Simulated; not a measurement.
**What holds solid C2HCl5 together**

The calculation used DFT PBE+D3(BJ), scalar-relativistic, plane waves, PAW.

Plane waves to 420 eV, a k mesh through Γ of 4×2×2 on the computed 32-atom cell and Gaussian smearing (0.02 eV); no spin polarisation.

Relaxed primitive cell: a = 6.57 Å, b = 11.51 Å, c = 9.50 Å, α = 90.00°, β = 109.21°, γ = 90.00°.

The relaxed cell holds 4 C2HCl5 at 169.6 Å³ each. Per molecule the crystal lies 0.6255 eV below the molecule frozen in its crystal shape, and that shape lies 0.0024 eV above the relaxed free molecule.

Task: Put the lattice energy together, estimate the enthalpy of sublimation and the cohesive energy density, and say what binds the crystal.

Result: E_latt = −0.6255 + 0.0024 = -0.6231 eV = -60.1 kJ/mol: the molecule pays 0.4 % of its binding as strain. For rigid molecules with classical lattice modes the gas has 3 RT of translation and rotation plus RT of pV, the crystal 6 RT in its lattice modes, so ΔH_sub ≈ −E_latt − 2RT = 60.1 − 5.0 = 55.1 kJ/mol at 298 K (a solid that melts lower is measured colder, with a smaller RT term). The cohesive energy density is −E_latt per molar volume, 60.1 kJ/mol / 102.1 cm³/mol = 589 MPa, and its root, 24 MPa^½, is the solid's counterpart of a solubility parameter (the liquid's is smaller). The D3 term adds -0.616 eV between molecules, 98 % of the binding at this geometry: the functional alone binds little or not at all here. The share depends on the functional that the correction is paired with. The Kohn–Sham gap is 4.99 eV in the free molecule, 4.99 eV in the molecule frozen in its crystal shape and 4.62 eV on the crystal's mesh. From the frozen molecule to the crystal it shows a narrowing, by band width and the neighbours' field; the polarisation that lowers true ionisation gaps in solids isn't in these levels.

Quantum lattice modes, thermal expansion and changes of the internal vibrations are left out, each worth up to a few kJ/mol.

Wall times, where recorded: PBE+D3(BJ) single point (8 atoms), 1.3 s; PBE+D3(BJ) relaxation (8 atoms), 6.1 s; PBE+D3(BJ) cell relaxation (32 atoms), 37 s. They ran on 8 threads of Arm Neoverse V2. Launch command: `dft run input.yaml --threads 8 --pin off --max-ram 16384MiB --backend cpu --events-out ev --progress --plain --runs-dir out`. The times give a sense of scale, and aren't a controlled comparison. The hosts were shared, and the program was a development build.
